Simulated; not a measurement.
**CrSBr under changes of volume**

One of the cells (23.554 Å³/atom); the others are scaled copies at fixed shape and fractional positions:

```
Br Cr S
1.0
     3.54046    0.00000    0.00000
     0.00000    4.75547    0.00000
     0.00000    0.00000    8.39404
Br Cr S
2 2 2
Direct
  0.50000 0.50000 0.33404
  0.00000 0.00000 0.66596
  0.00000 0.50000 0.12126
  0.50000 0.00000 0.87874
  0.00000 0.00000 0.07050
  0.50000 0.50000 0.92950
```

The cell is a database's computed one.

```yaml
Program: an electronic-structure code
Functional: r2SCAN
Potentials_or_basis: built-in PAW
Cutoff: "500 eV (not typed: the program's choice for these potentials)"
k_mesh: 8 × 6 × 3
Occupations: fermi-dirac, width 0.05 eV
Spin: collinear spin, ferromagnetic start
Starting_moments: "[0.0, 0.0, 3.0, 3.0, 0.0, 0.0] μB"
```

```tsv
volume (Å³/atom)	energy over the lowest point (meV/atom)	pressure (GPa)	gap on the mesh (eV)	largest force (eV/Å)
22.141	?	?	?	?
22.612	8.51	3.0	1.04	0.358
23.083	1.99	1.4	1.03	0.168
23.554	0.00	0.0	1.01	0.007
24.026	2.07	-1.3	0.99	0.169
24.497	7.79	-2.5	0.97	0.318
24.968	16.77	-3.6	0.95	0.456
```

Task: What does the run at 22.141 Å³/atom give?

Result: Energy over the lowest point 20.08 meV/atom; pressure 4.9 GPa; gap on the mesh 1.06 eV; largest force 0.563 eV/Å.

Worked out: A Birch-Murnaghan fit of order 3 (a polynomial in V^(-2/3)) to the other rows has its minimum at 23.54 Å³/atom with B0 = V·E''(V) = 69 GPa and B' = 4.4 at fixed shape and positions, which overstates the stiffness. It gives 20.08 meV/atom at 22.141 Å³/atom, against the run's 20.08, and -dE/dV = 4.9 GPa, against 4.9. A straight line through the other rows of the gap, of slope -0.936 eV per unit of ln V, extrapolates to 1.07 eV, against the run's 1.06.

Energies are extrapolated to zero smearing.

Caveats: the magnetic or orbital state may not be the lowest; odd divisions of the mesh miss points on the zone boundary, where band edges often lie, so the gap on the mesh can be too wide; only a ferromagnetic start was run, and an antiferromagnetic order may lie lower in energy; the PAW data sets come from PBE, with cores solved anew for the run's functional, which leaves a small shift of forces and pressure.

A mesh can miss the band edges. Spin-orbit coupling on Br is left out.

Timing: 7 timed runs behind this (r2SCAN single point; inputs of 6 atoms) took 65 to 80 s of wall time each (median 69 s), on 2 threads of Arm Neoverse V1. Launch command: `dft run input.yaml --threads 2 --pin off --max-ram 5120MiB --backend cpu --events-out ev --progress --plain --runs-dir out`. The hosts were shared with other jobs. The program was a development build.
